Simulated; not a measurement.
A plane-wave DFT run (scalar-relativistic PAW potentials unless the input names others): input and command.

```yaml
crystal:
  lattice:
    - [4.1205861123, 0.0, 0.0]
    - [0.0, 4.1205861123, 0.0]
    - [0.0, 0.0, 5.9122473967]
  atoms:
    - { symbol: Zn, position: [0.5, 0.5, 0.5] }
    - { symbol: Cd, position: [0.0, 0.0, 0.0] }
    - { symbol: Se, position: [0.0, 0.5, 0.7267394653] }
    - { symbol: Se, position: [0.5, 0.0, 0.2732605347] }
kpoints:
  mp_grid: { grid: [8, 8, 6] }
hamiltonian:
  xc: pbe
scf:
  occupations: { method: gaussian, width: 0.02 }
  initial_density: { chi_scale: 0.3 }
output:
  forces: true
  eigenvalues: true
  stress: true
```

```bash
dft run input.yaml --threads 4 --pin off --max-ram 9216MiB --backend cpu --events-out ev --progress --plain --runs-dir out
```

Abridged log:
```
Basis set: ecut = 420 eV, 1939 PW (Γ), exchange–correlation on 60×60×80 points (8 copies of the dense FFT grid, shifted against one another)
Bands: 39, of which v1, the nominal top of the filled ones, is band 32 counted from 1 (31 counted from 0)
Symmetry: 8 space group operations
k-points: 60 of 384 (time reversal used)
SCF iter   1: F=—  HF=-22532.380765 eV  |F-HF|=—  |Δ(HF+E_count)|=         —  Δρ=1.77e-1  dr2=4.73e1  ethr=3.10e-3  ⟨swp⟩=6.5  Hψ=9143  notcnv=0
SCF iter   2: F=—  HF=-22518.952834 eV  |F-HF|=—  |Δ(HF+E_count)|=    1.34e1  Δρ=7.20e-2  dr2=1.11e1  ethr=3.10e-3  ⟨swp⟩=3.6  Hψ=5630  notcnv=0  defer=126
SCF iter   3: F=—  HF=-22514.721808 eV  |F-HF|=—  |Δ(HF+E_count)|=    4.23e0  Δρ=3.50e-2  dr2=1.01e0  ethr=3.10e-3  ⟨swp⟩=3.3  Hψ=5169  notcnv=0  defer=106
automatic band count: iteration 3 solves 38 bands in place of 39: the levels show a gap, and the empty bands left out lie too high to hold charge; the band table lists the bands solved (type scf.n_extra_bands for more)
SCF iter   4: F=—  HF=-22514.277297 eV  |F-HF|=—  |Δ(HF+E_count)|=   4.45e-1  Δρ=1.70e-2  dr2=1.57e-1  ethr=1.58e-3  ⟨swp⟩=2.9  Hψ=3350  notcnv=0  defer=109
SCF iter   5: F=—  HF=-22514.226187 eV  |F-HF|=—  |Δ(HF+E_count)|=   5.11e-2  Δρ=4.57e-3  dr2=1.48e-2  ethr=2.45e-4  ⟨swp⟩=2.4  Hψ=3627  notcnv=0  defer=60
automatic band count: iteration 5 solves 37 bands in place of 38: the levels show a gap, and the empty bands left out lie too high to hold charge; the band table lists the bands solved (type scf.n_extra_bands for more)
SCF iter   6: F=—  HF=-22514.227691 eV  |F-HF|=—  |Δ(HF+E_count)|=   1.50e-3  Δρ=1.86e-3  dr2=2.40e-3  ethr=2.31e-5  ⟨swp⟩=2.4  Hψ=4159  notcnv=0  defer=60
SCF iter   7: F=—  HF=-22514.227619 eV  |F-HF|=—  |Δ(HF+E_count)|=   7.15e-5  Δρ=4.58e-4  dr2=3.04e-4  ethr=3.74e-6  ⟨swp⟩=2.0  Hψ=4220  notcnv=0  defer=60
SCF iter   8: F=—  HF=-22514.228007 eV  |F-HF|=—  |Δ(HF+E_count)|=   3.88e-4  Δρ=2.22e-4  dr2=4.30e-5  ethr=4.74e-7  ⟨swp⟩=2.0  Hψ=3448  notcnv=0  defer=60
SCF iter   9: F=—  HF=-22514.228037 eV  |F-HF|=—  |Δ(HF+E_count)|=   2.98e-5  Δρ=7.53e-5  dr2=3.03e-6  ethr=6.72e-8  ⟨swp⟩=2.0  Hψ=3226  notcnv=0  defer=60
SCF iter  10: F=—  HF=-22514.228037 eV  |F-HF|=—  |Δ(HF+E_count)|=   3.65e-7  Δρ=1.65e-5  dr2=1.76e-7  ethr=4.73e-9  ⟨swp⟩=2.0  Hψ=2741  notcnv=0  defer=60
SCF iter  11: F=-22514.228037 eV  HF=-22514.228037 eV  |F-HF|=2.24e-9  |Δ(HF+E_count)|=   1.82e-7  Δρ=4.44e-6  dr2=1.58e-8  ethr=1.56e-10  ⟨swp⟩=10.2  Hψ=10351  notcnv=0
SCF 1 converged in 11 iterations: F = -22514.228037 eV  dr2 = 1.58e-8
SCF converged after 11 iterations
Free energy (F): -22514.228037 eV
Harris-Foulkes:  -22514.228037 eV  (|F-HF|=2.24e-9)
Internal energy: -22514.228037 eV  (E = F + TS)
E sigma→0 (E₀):  -22514.228037 eV
Fermi energy:    7.823400 eV
--- Forces (eV/Å), atoms counted from 1 ---
  atom   1  Zn     0.00000000     0.00000000     0.00000000
  atom   2  Cd     0.00000000     0.00000000     0.00000000
  atom   3  Se     0.00000000     0.00000000    -0.01896580
  atom   4  Se     0.00000000     0.00000000     0.01896580
--- Stress (GPa, compression-positive) ---
        3.071837       0.000000       0.000000
        0.000000       3.071837       0.000000
        0.000000       0.000000       3.139851
  P = ⅓ Tr σ = 3.0945 GPa (30.945 kbar)
```

Apart from outputs, empty bands and the relaxation, which only the reference makes, the input differs from a reference run on usual settings in hamiltonian.xc: "pbesol" → "pbe"; scf.initial_density.chi_scale: not typed → 0.3; basis.ecutwfc: 420 → not typed. The reference, at the same geometry, ended its own course with pressure 0.00 GPa, largest force 0.000 eV/Å, gap on the mesh 0.73 eV. This run converged in 11 SCF iterations with a total energy on another zero, pressure 3.09 GPa, largest force 0.019 eV/Å, gap on the mesh 0.85 eV.

It took 7.8 s on 4 threads of AMD EPYC 7R43 64-Core Processor (Zen 3) (shared host), peak memory 0.54 GiB.